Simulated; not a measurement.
Born–Oppenheimer molecular dynamics of a 21-atom SiO2 cell at 14.97 Å³/atom, computed with an electronic-structure code: Langevin thermostat at 2590 K, 240 steps of 2.0 fs, friction 0.005 1/fs. The run is short and the cell small, so it isn't an equilibrium average.

```yaml
crystal:
  lattice:
    - [6.680116, 0.009788, -0.194728]
    - [0.009788, 6.838988, -0.119718]
    - [-0.194728, -0.119718, 6.886716]
  atoms:
    - { symbol: Si, position: [0.5564353013, 0.3938618101, 0.8713832316] }
    - { symbol: Si, position: [0.0247733178, 0.825311109, 0.6948905891] }
    - { symbol: Si, position: [0.5156215663, 0.8774683155, 0.7420649744] }
    - { symbol: Si, position: [0.8607367987, 0.1088080917, 0.0613395286] }
    - { symbol: Si, position: [0.9554345656, 0.492075777, 0.4191756256] }
    - { symbol: Si, position: [0.6520838749, 0.0483955186, 0.3594466048] }
    - { symbol: Si, position: [0.1825880533, 0.161474295, 0.3710819553] }
    - { symbol: O, position: [0.7819487355, 0.3231561283, 0.8147964782] }
    - { symbol: O, position: [0.1295188031, 0.1703301185, 0.0795054071] }
    - { symbol: O, position: [0.8590159025, 0.8991970269, 0.8618511038] }
    - { symbol: O, position: [0.0504139579, 0.9580413, 0.4042772513] }
    - { symbol: O, position: [0.2754300969, 0.7929891993, 0.7272145309] }
    - { symbol: O, position: [0.8843242952, 0.6197132026, 0.2061353674] }
    - { symbol: O, position: [0.4555650999, 0.1637274013, 0.3763479412] }
    - { symbol: O, position: [0.7088047136, 0.9686325334, 0.1320928647] }
    - { symbol: O, position: [0.1378589735, 0.3539873365, 0.5025676166] }
    - { symbol: O, position: [0.4822892748, 0.0945846447, 0.7875804846] }
    - { symbol: O, position: [0.6185569458, 0.8149021218, 0.5060280238] }
    - { symbol: O, position: [0.9687081635, 0.6220963406, 0.6127622604] }
    - { symbol: O, position: [0.5746746764, 0.6631232964, 0.8856611438] }
    - { symbol: O, position: [0.7996506508, 0.2712828026, 0.3220040428] }
  symmetry: { detect: false }
basis:
  ecutwfc: 420
  xc_grid: 1
kpoints:
  mp_grid: { grid: [1, 1, 1], shift: [0.0, 0.0, 0.0] }
hamiltonian:
  xc: pbe
scf:
  occupations: { method: fermi_dirac, width: 0.2232 }
  lower_state_search: "off"
  convergence: { dr2_threshold: 1.0e-05 }
output:
  forces: true
  stress: true
md:
  timestep: 2.0
  n_steps: 240
  ensemble: nvt_langevin
  friction: 0.005
  temperature: 2590.0
  initial_velocities: maxwell_boltzmann
  seed: 1382
```

```bash
dft run input.yaml --threads 2 --pin off --max-ram 5120MiB --backend cpu --events-out ev --progress --plain --runs-dir out
```

All numbers below come from DFT PBE, scalar-relativistic, plane waves, PAW.

5 frames, positions in Å (not wrapped into the cell) and forces in eV/Å:

```xyz
21
Lattice="6.680 0.010 -0.195 0.010 6.839 -0.120 -0.195 -0.120 6.887" Properties=species:S:1:pos:R:3:forces:R:3 pbc="T T T" time_fs=0.0 temperature_K=2467 free_energy_over_first_frame_eV=0.000
Si    3.551    2.595    5.845    1.650    1.450   -0.930
Si    0.038    5.561    4.682    2.240    3.380    0.890
Si    3.308    5.917    4.905    0.140   -5.650   -1.430
Si    5.739    0.745    0.242    7.000    3.430   -4.770
Si    6.306    3.324    2.642   -2.680    0.280   -4.860
Si    4.286    0.294    2.343    1.960   -2.730    0.530
Si    1.149    1.062    2.501    1.840   -2.690   -3.340
O     5.068    2.120    5.420   -0.480   -0.720    2.600
O     0.851    1.157    0.502   -3.240   -0.720    3.420
O     5.579    6.055    5.660    2.820    1.480   -2.200
O     0.267    6.504    2.660    0.680    1.100    2.340
O     1.706    5.339    4.860   -1.910    1.160   -0.070
O     5.873    4.222    1.173    1.620   -2.390    3.470
O     2.972    1.079    2.483   -5.890    0.970    0.150
O     4.719    6.616    0.656   -4.380   -1.750    4.380
O     0.827    2.362    3.392    1.170   -0.510   -0.880
O     3.069    0.557    5.319   -0.230    4.330    1.170
O     4.041    5.519    3.267   -0.040    4.190    0.450
O     6.358    4.191    3.957   -2.370   -1.830   -0.160
O     3.673    4.435    5.908   -0.290   -1.930   -0.940
O     5.282    1.825    2.029    0.410   -0.840    0.160
21
Lattice="6.680 0.010 -0.195 0.010 6.839 -0.120 -0.195 -0.120 6.887" Properties=species:S:1:pos:R:3:forces:R:3 pbc="T T T" time_fs=120.0 temperature_K=4520 free_energy_over_first_frame_eV=-5.731
Si    4.254    2.603    5.274    1.150   -7.460    2.260
Si   -0.347    5.864    4.598    3.410   -2.470   -4.400
Si    2.830    6.277    4.863    2.100    2.680    0.090
Si    5.936    0.360    0.017   -0.140    4.670   -5.580
Si    5.637    3.556    2.223   -0.130    1.210    1.750
Si    4.169    0.949    2.514   -2.400   -0.070    0.020
Si    0.860    0.999    2.202    0.890    0.070   -0.760
O     5.518    1.792    6.031   -1.260    0.070   -0.740
O     0.737    0.167    0.513    3.900    0.730    4.830
O     5.399    6.054    5.661   -0.560   -1.790   -1.190
O    -0.106    7.103    3.515    0.390    1.390   -2.520
O     1.397    5.740    4.761   -1.970   -1.580    0.830
O     4.721    4.062    1.083    0.550    1.990   -1.220
O     2.512    1.380    2.174   -1.640   -1.870    0.450
O     5.015    7.193    1.032   -6.440    0.110    7.410
O    -0.132    2.289    1.941    3.740   -0.750    0.200
O     2.842    0.968    5.544    0.700    1.890    1.290
O     3.874    6.668    3.684    1.760   -0.470   -3.910
O     6.165    4.364    3.686   -0.230    0.540   -1.940
O     4.023    4.033    5.069   -2.520    4.950   -0.340
O     4.471    2.574    2.826   -1.320   -3.820    3.490
21
Lattice="6.680 0.010 -0.195 0.010 6.839 -0.120 -0.195 -0.120 6.887" Properties=species:S:1:pos:R:3:forces:R:3 pbc="T T T" time_fs=240.0 temperature_K=3108 free_energy_over_first_frame_eV=-4.320
Si    3.646    1.979    4.992    2.960    5.300   -3.750
Si   -0.172    6.290    4.207    3.340    0.880    6.460
Si    2.138    6.605    4.172    0.590   -3.820   -2.960
Si    5.204    0.722   -0.276    3.860   -4.480    4.660
Si    5.308    4.193    2.258   -0.550   -3.420    0.180
Si    3.577    0.853    1.912    1.720    4.790   -2.420
Si    0.687    1.805    1.888    1.420   -0.960   -1.370
O     5.061    2.025    5.990   -1.830    0.570   -0.390
O    -0.033    0.745    0.898   -0.030    1.450    0.740
O     5.594    6.521    5.307    0.010   -1.500   -1.570
O     0.850    7.531    3.720   -2.610    1.200   -0.660
O     1.305    5.233    4.708   -0.720    4.160   -1.360
O     3.881    3.958    1.747    1.110    0.600   -0.320
O     2.216    1.858    1.096    0.180   -1.030    2.540
O     4.564    6.540    0.967   -1.790    4.310   -2.960
O    -0.187    2.878    2.770   -0.050    1.610   -1.810
O     2.953    0.538    5.379    1.210    1.130    2.020
O     2.823    6.787    2.652   -5.290   -7.670    6.110
O     5.946    5.479    2.930   -2.540   -2.600   -4.430
O     3.628    3.558    4.977   -1.950   -0.160   -0.250
O     4.097    1.805    3.162    0.970   -0.350    1.570
21
Lattice="6.680 0.010 -0.195 0.010 6.839 -0.120 -0.195 -0.120 6.887" Properties=species:S:1:pos:R:3:forces:R:3 pbc="T T T" time_fs=360.0 temperature_K=3279 free_energy_over_first_frame_eV=-8.950
Si    3.728    2.093    4.519    4.610    6.460   -5.570
Si   -0.404    5.883    4.299   -2.930   -0.050   -3.490
Si    1.859    7.021    3.550    0.300   -3.670    4.440
Si    5.363    1.152   -0.650    0.220    0.470    6.150
Si    4.918    3.879    2.501    0.680   -1.510    1.180
Si    3.439    0.893    1.827    3.220   -1.700   -1.310
Si    0.620    1.674    1.881   -1.480    1.100   -3.120
O     4.909    2.523    5.597   -2.270   -2.410   -1.050
O    -0.002    1.599    0.332    0.280   -0.930    1.230
O     5.296    6.658    5.088    0.470   -1.460   -1.300
O     0.572    7.096    2.640   -1.370    2.460   -0.810
O     1.086    5.770    4.497    4.850    0.950    1.950
O     4.296    3.797    1.129   -0.550   -0.580   -1.840
O     2.164    1.588    1.130   -0.730    1.150    2.660
O     4.357    7.229    0.406    0.480    1.600   -0.750
O    -0.164    2.653    2.878   -0.520    1.440   -0.560
O     2.511    1.244    4.811   -5.080   -2.910    0.560
O     2.913    6.382    2.587    0.850   -0.500   -1.450
O     5.988    5.213    2.639   -2.840   -1.090    2.850
O     3.562    3.570    3.683    1.950    0.010    0.280
O     4.384    1.284    3.145   -0.130    1.170   -0.040
21
Lattice="6.680 0.010 -0.195 0.010 6.839 -0.120 -0.195 -0.120 6.887" Properties=species:S:1:pos:R:3:forces:R:3 pbc="T T T" time_fs=480.0 temperature_K=3276 free_energy_over_first_frame_eV=-9.669
Si    3.820    1.957    3.737    0.620   -0.190   -0.260
Si   -0.421    6.242    3.770    0.670   -2.980   -0.550
Si    1.826    6.829    3.194   -1.800   -4.590   -0.390
Si    5.229    0.875   -0.712   -1.940    1.620   -4.150
Si    4.708    4.003    1.801    3.640   -0.390    3.730
Si    2.987    0.937    1.158   -0.540    1.090    1.510
Si    0.095    1.813    1.866   -2.450    3.530    4.280
O     5.089    2.017    4.761   -2.040   -1.480    3.060
O    -0.643    0.756    0.855   -0.060    0.650   -0.130
O     5.714    6.516    5.008   -1.550   -0.340    3.930
O     0.197    7.787    3.444    0.410   -2.180   -4.530
O     1.250    5.423    3.902   -2.210    3.210   -0.950
O     5.008    3.791    0.272   -1.640    0.100    0.540
O     1.552    1.863    1.307    3.320    0.150   -1.000
O     3.469    7.690   -0.487    3.370   -0.240   -0.200
O    -0.407    3.264    2.723   -0.810   -2.970   -3.330
O     2.382    1.164    4.081    3.630    3.570    3.230
O     2.421    6.441    1.724   -2.090   -2.240    0.290
O     5.135    5.457    2.756   -0.300   -0.640   -1.460
O     3.542    3.261    2.884    0.320    3.750   -1.520
O     4.100    1.017    2.420    1.460    0.580   -2.100
```

Over the second half the temperature averages 3039 K and the pressure (kinetic part included, positive in compression) 5.7 GPa. Mean square displacements at the end: O 1.77 Å², Si 0.94 Å² (from the start of this run, the atoms' common shift taken off).

One k point is coarse for so small a cell, so forces and above all the pressure are rough.

It took 4.6 min on 2 threads of Intel(R) Xeon(R) Platinum 8375C CPU @ 2.90GHz (Ice Lake) (shared host), peak memory 0.41 GiB.